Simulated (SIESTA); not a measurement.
Fe2O3:

```
Fe O
1.0
     4.36155   -2.51777    0.00000
     4.36155    2.51777    0.00000
    -2.90627    0.00000    4.58386
Fe O
4 6
Direct
  0.85527 0.35527 0.06581
  0.64473 0.14473 0.43419
  0.14473 0.64473 0.93419
  0.35527 0.85527 0.56581
  0.75700 0.94500 0.75200
  0.05500 0.24300 0.74800
  0.24300 0.05500 0.24800
  0.94500 0.75700 0.25200
  0.44100 0.55900 0.75000
  0.55900 0.44100 0.25000
```

```yaml
Program: SIESTA 5.4.2
Task: single point
Functional: PBEsol
Potentials_or_basis: PseudoDojo 0.4 standard (PBEsol files)
Basis: DZP (energy shift 0.003 Ry; two zetas on semicore shells)
Grid_cutoff: 800 Ry
Energy_shift: 0.003 Ry
k_mesh: 7 × 7 × 6
Occupations: fermi-dirac, width 0.05 eV
Spin: collinear spin, ferromagnetic start
Starting_moments: "[3.0, 3.0, 3.0, 3.0, 0.0, 0.0, 0.0, 0.0, 0.0, 0.0] μB"
```

On this cell: pressure -8.3 GPa; largest force 0.773 eV/Å; net moment 14.59 μB per cell; site moments Fe +3.35; O +0.20 μB; band gap on the k mesh none (metal or under the smearing width).

The same run follows on a disturbed copy (atoms moved at random, drawn with an rms of 0.05 Å):

```xyz
10
Lattice="4.3616 -2.5178 0.0000 4.3616 2.5178 0.0000 -2.9063 0.0000 4.5839" Properties=species:S:1:pos:R:3 pbc="T T T"
Fe    5.1479   -1.3136    0.2824
Fe    2.1664   -1.2102    1.9917
Fe    0.7376    1.2714    4.2986
Fe    3.6092    1.2685    2.6057
O     5.1888    0.5017    3.4488
O    -0.8515    0.4209    3.4299
O     0.5268   -0.4482    1.1515
O     6.6788   -0.4298    1.1517
O     2.1702    0.3649    3.4629
O     3.6702   -0.2727    1.1445
```

Problem. What does the disturbed cell give?

Solution. The energy (extrapolated to zero smearing) moves by +3.9 meV/atom; pressure -9.4 GPa; largest force 1.671 eV/Å; net moment 14.07 μB per cell; site moments Fe +3.52, +3.65, +3.17, +2.57; O +0.18, +0.19, +0.23, +0.20 μB; band gap on the k mesh none (metal or under the smearing width).

Forces on the atoms (eV/Å):
```
Fe  -0.269  0.693 -0.436
Fe   0.027  0.048  0.377
Fe  -0.442  0.095  0.923
Fe   0.339 -0.276 -1.613
O   -0.453  0.030 -0.201
O    0.327  0.299  0.415
O    0.202 -0.548  0.631
O    0.098 -0.664 -0.106
O    0.359 -0.128 -0.300
O   -0.184  0.451  0.310
```

Stress tensor (GPa, compression positive):
```
-9.04  0.79  0.21
 0.79 -9.29 -0.20
 0.21 -0.20 -9.90
```

Caveats: short orbitals over semicore shells can move pressures by several GPa; the basis of atomic orbitals isn't converged, which shifts pressures, moduli and gaps; semilocal functionals often make such compounds metallic where correlation or magnetic order opens a gap, which also shifts bond lengths; only a ferromagnetic start was run, and an antiferromagnetic order may lie lower in energy.

Cost: of two timed runs behind this (PBEsol single point; inputs of 10 atoms), the shorter needed 8.3 min of wall time and the longer 14 min, on one thread of Arm Neoverse V1. Launch command of the longer: `siesta Fe2O3.fdf > Fe2O3.out 2>&1`. The hosts were shared with other jobs, which can slow a run.
